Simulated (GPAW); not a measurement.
# MgBr2 (P-3m1) in GPAW: notebook

Runs on MgBr2. Level: PBEsol. Tasks: band structure.

Everything below comes from runs of GPAW 26.7.0. Logs are shortened: lines on timing, memory, paths and dates and some standing lists are left out, and cuts for length are marked. The log counts tension as positive stress, the text compression.

## Step 1: The structure

Symmetry: P-3m1, No. 164, trigonal system. The conventional cell has a = 3.658 Å, b = 3.658 Å, c = 6.010 Å, α = 90.00°, β = 90.00°, γ = 120.00°. Br (site symmetry 3m) has 3 Mg at 2.59 Å as nearest neighbours. Mg (site symmetry -3m) has 6 Br at 2.59 Å as nearest neighbours.

## Step 2: Band structure, PBEsol, 23.21 Å³/atom

run.py reads:

```python
from ase import Atoms
from ase.dft.bandgap import bandgap
from ase.io import write
from ase.units import GPa
from gpaw import GPAW, PW, setup_paths

setup_paths.insert(0, '.')

atoms = Atoms(['Br', 'Br', 'Mg'],
              cell=[[3.6576, 0.0, 0.0],
                    [-1.8288, 3.1675745169, 0.0],
                    [0.0, 0.0, 6.0096]],
              scaled_positions=[[0.6666666667, 0.3333333333, 0.75],
                                [0.3333333333, 0.6666666667, 0.25],
                                [0.0, 0.0, 0.0]],
              pbc=True)

calc = GPAW(mode=PW(800),
            xc='PBEsol',
            kpts={'size': (7, 7, 4), 'gamma': True},
            occupations={'name': 'fermi-dirac', 'width': 0.05},
            nbands=22,
            convergence={'density': 1e-05, 'energy': 1e-05},
            maxiter=150,
            txt='gpaw.txt')
atoms.calc = calc
energy = atoms.get_potential_energy()
forces = atoms.get_forces()
stress = atoms.get_stress()
calc.write('gs.gpw')
write('result.traj', atoms)
print(f'Energy: {energy:.6f} eV')
print('Forces (eV/A):')
print(forces.round(4))
print('Stress (GPa):', (stress / GPa).round(3))
print('Fermi level:', round(calc.get_fermi_level(), 4), 'eV')
print(f'Gap: {bandgap(calc)[0]:.4f} eV, direct: {bandgap(calc, direct=True)[0]:.4f} eV')

path = atoms.cell.bandpath('GMKGALHA,LM,KH', npoints=80, eps=1e-4)
bs_calc = calc.fixed_density(kpts=path, symmetry='off', nbands=36,
                             convergence={'bands': 'CBM+6.0', 'eigenstates': 1e-6}, txt='bands.txt')
bs = bs_calc.band_structure()
bs.write('bs.json')
print(f'Gap on the path: {bandgap(bs_calc)[0]:.4f} eV')
```

Potentials or basis: PAW data sets generated in the run's folder for this functional, pw.

On the command line:

```
$ gpaw-setup -f PBEsol Br Mg
$ OMP_NUM_THREADS=1 python run.py
```

gpaw.txt:

```text
__  _  _
 | _ |_)|_||  |
 |__||  | ||/\| - 26.7.0

Input parameters:
  mode=PW(ecut=800.0),
  convergence={'density': 1e-05, 'energy': 1e-05},
  kpts=MonkhorstPack(size=(7, 7, 4), gamma=True),
  maxiter=150,
  nbands=22,
  occupations=Occupations(name='fermi-dirac', width=0.05),
  xc=XC(name='PBEsol')

Diagonalizing LCAO Hamiltonian
Converting LCAO to pw mode

            Br

        Br

       Mg

Atoms  # Å, Bohr magnetons
|   | symbol |         x |        y |        z |    initial magnetic moments |
|---|--------|-----------|----------|----------|-----------------------------|
| 0 |     Br |  1.828800 | 1.055858 | 4.507200 | ( 0.0000,  0.0000,  0.0000) |
| 1 |     Br | -0.000000 | 2.111716 | 1.502400 | ( 0.0000,  0.0000,  0.0000) |
| 2 |     Mg |  0.000000 | 0.000000 | 0.000000 | ( 0.0000,  0.0000,  0.0000) |

Unit cell  # Å
| periodic |         x |        y |        z |  lengths |     angles |
|----------|-----------|----------|----------|----------|------------|
|      yes |  3.657600 | 0.000000 | 0.000000 | 3.657600 |  90.000000 |
|      yes | -1.828800 | 3.167575 | 0.000000 | 3.657600 |  90.000000 |
|      yes |  0.000000 | 0.000000 | 6.009600 | 6.009600 | 120.000000 |

Number of symmetries: 12
Symmetry operations  # r_c * U_cc + t_c -> r_c
|    | kind |            matrix            |
|----|------|------------------------------|
|  0 |  σ   |  1, 1, 0,  0,-1, 0,  0, 0, 1 |
|  1 |  S6  |  1, 1, 0, -1, 0, 0,  0, 0,-1 |
|  2 |  E   |  1, 0, 0,  0, 1, 0,  0, 0, 1 |
|  3 |  C2  |  1, 0, 0, -1,-1, 0,  0, 0,-1 |
|  4 |  C2  |  0, 1, 0,  1, 0, 0,  0, 0,-1 |
|  5 |  C3  |  0, 1, 0, -1,-1, 0,  0, 0, 1 |
|  6 |  S6  |  0,-1, 0,  1, 1, 0,  0, 0,-1 |
|  7 |  σ   |  0,-1, 0, -1, 0, 0,  0, 0, 1 |
|  8 |  σ   | -1, 0, 0,  1, 1, 0,  0, 0, 1 |
|  9 |  i   | -1, 0, 0,  0,-1, 0,  0, 0,-1 |
| 10 |  C3  | -1,-1, 0,  1, 0, 0,  0, 0, 1 |
| 11 |  C2  | -1,-1, 0,  0, 1, 0,  0, 0,-1 |

BZ-sampling:
  Number of BZ points: 196
  Number of IBZ points: 28

  Monkhorst-Pack size: [7, 7, 4]
  Monkhorst-Pack shift: [0.0, 0.0, 0.125]

K-points  # in reciprocal-cell coordinates
|     |                                coordinates |     weight |
|-----|--------------------------------------------|------------|
|   0 | (  0.00000000,   0.00000000,   0.00000000) | 0.00510204 |
|   1 | (  0.00000000,   0.00000000,   0.25000000) | 0.01020408 |
|   2 | (  0.00000000,   0.00000000,   0.50000000) | 0.00510204 |
|   3 | (  0.14285714,   0.00000000,  -0.25000000) | 0.03061224 |
|   4 | (  0.14285714,   0.00000000,   0.00000000) | 0.03061224 |
|   5 | (  0.14285714,   0.00000000,   0.25000000) | 0.03061224 |
|   6 | (  0.14285714,   0.00000000,   0.50000000) | 0.03061224 |
|   7 | (  0.28571429,  -0.14285714,   0.00000000) | 0.03061224 |
|   8 | (  0.28571429,  -0.14285714,   0.25000000) | 0.06122449 |
|   9 | (  0.28571429,  -0.14285714,   0.50000000) | 0.03061224 |
| ... |                                            |            |
|  27 | (  0.42857143,   0.42857143,   0.50000000) | 0.03061224 |

Plane wave coefficients: 3616
Cutoff: 800.0 eV

Spin-components: 1 (collinear spins)
Bands:           22
Projectors:      15
Spin-degeneracy: 2
Datatype:        complex128

Parallelization:
  kpt:    1
  domain: 1
  band:   1

Density:
  Valence electrons: 24.0
  Components: 1
  Grid points: [24 24 40]
  Charge: 0.0  # |e|

Potential:
  Grid points: [24 24 40]

species:
  Br:
    name:    Bromine
    Z:       35.0
    valence: 7
    core:    28
    charge:  0.0  # [|e|]
    compensation charges:
      type: gauss
      rc: 0.35  # [Å]
      lmax: 2
    cutoffs:
      filter: 1.98  # [Å]
      core: 2.38  # [Å]
    projectors
    | kind |    occ | energy [eV] | rcut [Å] |
    |------|--------|-------------|----------|
    |   4s |  2.000 |     -20.120 |    1.111 |
    |   4p |  5.000 |      -7.856 |    1.111 |
    |    s |        |       7.091 |    1.111 |
    |    p |        |      19.355 |    1.111 |
    |    d |        |       0.000 |    1.111 |

    Using partial waves for Br as LCAO basis

  Mg:
    name:    Magnesium
    Z:       12.0
    valence: 10
    core:    2
    charge:  0.0  # [|e|]
    compensation charges:
      type: gauss
      rc: 0.33  # [Å]
      lmax: 2
    cutoffs:
      filter: 1.86  # [Å]
      core: 0.54  # [Å]
    projectors
    | kind |    occ | energy [eV] | rcut [Å] |
    |------|--------|-------------|----------|
    |   2s |  2.000 |     -79.588 |    1.090 |
    |   3s |  2.000 |      -4.679 |    1.090 |
    |   2p |  6.000 |     -46.550 |    1.085 |
    |   3p |  0.000 |      -1.306 |    1.085 |
    |    d |        |       0.000 |    1.037 |

    Using partial waves for Mg as LCAO basis

Reference energy: -147148.398459  # eV

eigensolver:
  PPCG
  Converge bands: occupied
  niter=2

density mixing:
  MSR1-Mixer
  Pratt-step length: 0.05
  Maximum mixing coefficient: 0.75
  Old densities: 10
  SVD Regularization: 0.005
  Good broyden scale: 1.0
  Trust region scale: 1.0
  Backstep threshold: 4.0
  History deletion threshold: 6.0
  Fourier metric: weight=20.0, sigma=0.015

occupation numbers:
  Fermi-Dirac:
    width: 0.0500  # eV

poisson solver:
  ecut: 6400.0  # eV

xc functional:
  name: PBEsol with 2 nearest neighbor stencil

convergence criteria:
- Maximum integral of absolute [dens]ity change: 1e-05 electrons / valence electron
- Maximum [total energy] change in last 3 cyles: 1e-05 eV / valence electron
- Maximum integral of absolute [eigenst]ate change: 4e-08 eV^2 / valence electron
maximum number of iterations: 150

SCF iterations
|iter     | |      energy | eigst |  dens |
|---------|-|-------------|-------|-------|
|iter:   1| |  -10.002140 | -0.15 |       |
|iter:   2| |   -9.983082 | -2.22 | -1.36 |
|iter:   3| |   -9.888730 | -2.14 | -1.40 |
|iter:   4| |   -9.888040 | -3.03 | -1.97 |
|iter:   5| |   -9.886728 | -4.11 | -2.29 |
|iter:   6| |   -9.886806 | -4.61 | -2.66 |
|iter:   7| |   -9.886809c| -6.59 | -3.59 |
|iter:   8| |   -9.886810c| -7.77c| -4.13 |
|iter:   9| |   -9.886810c| -7.82c| -4.85 |
|iter:  10| |   -9.886810c| -8.85c| -5.83c|

Converged in 10 steps
Energy contributions relative to reference atoms: (reference = -147148.398459)

Energy contributions:
  Kinetic:          20.512531
  Coulomb:         -17.704892
  Zero:             -0.072341
  External:          0.000000
  Xc:              -12.622108
  Entropy:          -0.000000
  Spinorbit:         0.000000
  ----------------------------
  Free energy:      -9.886810
  Extrapolated:     -9.886810

dipole moment: (-2.625597, -4.547668, -8.627947)  # |e|*Ang

Fermi level: 4.706
Eigenvalues  # (at kpt = [0.000, 0.000, 0.000])
| band index |      eig [eV] | occ [0-2] |
|------------|---------------|-----------|
|          0 |       -71.527 |     2.000 |
|        ... |               |           |
|          4 |       -12.000 |     2.000 |
|          5 |       -11.111 |     2.000 |
|          6 |        -1.780 |     2.000 |
|          7 |         1.850 |     2.000 |
|          8 |         1.850 |     2.000 |
|          9 |         2.351 |     2.000 |
[... 8 lines left out ...]
|         18 |        12.745 |     0.000 |
|         19 |        14.363 |     0.000 |
|        ... |               |           |
|         21 |        14.829 |     0.000 |

Gap: 4.683 eV
Transition (v -> c):
  (s=0, k=0, n=11, [0.00, 0.00, 0.00]) -> (s=0, k=0, n=12, [0.00, 0.00, 0.00])
No difference between direct/indirect transitions

Forces  # eV/Ang
|        x |        y |        z |
|----------|----------|----------|
|  0.00000 | -0.00000 | -0.26796 |  # Br   0
| -0.00000 |  0.00000 |  0.26796 |  # Br   1
| -0.00000 |  0.00000 |  0.00000 |  # Mg   2

Stress tensor  # eV/Ang^3
|         x |         y |         z |
|-----------|-----------|-----------|
| -0.034361 | -0.000000 |  0.000000 |
|  0.000000 | -0.034361 |  0.000000 |
|  0.000000 |  0.000000 | -0.026733 |

# Writing to gs.gpw (mode='')
```

Run time: 2.1 min. Hardware: 1 thread of Arm Neoverse V1, shared host; peak memory 0.47 GiB.

Results:

```
Free energy             : -9.8868 eV
Pressure                : 5.1 GPa
Largest force           : 0.268 eV/Å
Band gap on the k mesh  : 4.68 eV, direct
Band gap along the path : 4.68 eV, direct
```

Caveat: the density grid can change from cell to cell, which puts small steps into energies and stress; the cell's inner coordinates are idealised or old, which leaves forces on the atoms; this functional lacks dispersion, which binds the layers, so the pressure and a relaxed spacing across them are unreliable.

## Step 3: Band structure, PBEsol, 24.69 Å³/atom

run.py, as its differences from that of step 2:

```diff
@@ -9,5 +9,5 @@
 atoms = Atoms(['Br', 'Br', 'Mg'],
-              cell=[[3.6576, 0.0, 0.0],
-                    [-1.8288, 3.1675745169, 0.0],
-                    [0.0, 0.0, 6.0096]],
+              cell=[[3.7338, 0.0, 0.0],
+                    [-1.8669, 3.2335656526, 0.0],
+                    [0.0, 0.0, 6.1348]],
               scaled_positions=[[0.6666666667, 0.3333333333, 0.75],
@@ -39,3 +39,3 @@
 path = atoms.cell.bandpath('GMKGALHA,LM,KH', npoints=80, eps=1e-4)
-bs_calc = calc.fixed_density(kpts=path, symmetry='off', nbands=36,
+bs_calc = calc.fixed_density(kpts=path, symmetry='off', nbands=37,
                              convergence={'bands': 'CBM+6.0', 'eigenstates': 1e-6}, txt='bands.txt')
```

Potentials or basis: PAW data sets generated in the run's folder for this functional, pw.

On the command line:

```
$ gpaw-setup -f PBEsol Br Mg
$ OMP_NUM_THREADS=1 python run.py
```

Wall time 2.3 min (1 thread of Arm Neoverse V1, shared host); peak memory 0.5 GiB.

It converged, with:

```yaml
Free_energy: -9.9784 eV
Pressure: 1.7 GPa
Largest_force: 0.095 eV/Å
Band_gap_on_the_k_mesh: 4.39 eV, direct
Band_gap_along_the_path: 4.39 eV, direct
```

Caveat: the density grid can change from cell to cell, which puts small steps into energies and stress; the cell's inner coordinates are idealised or old, which leaves forces on the atoms; this functional lacks dispersion, which binds the layers, so the pressure and a relaxed spacing across them are unreliable.
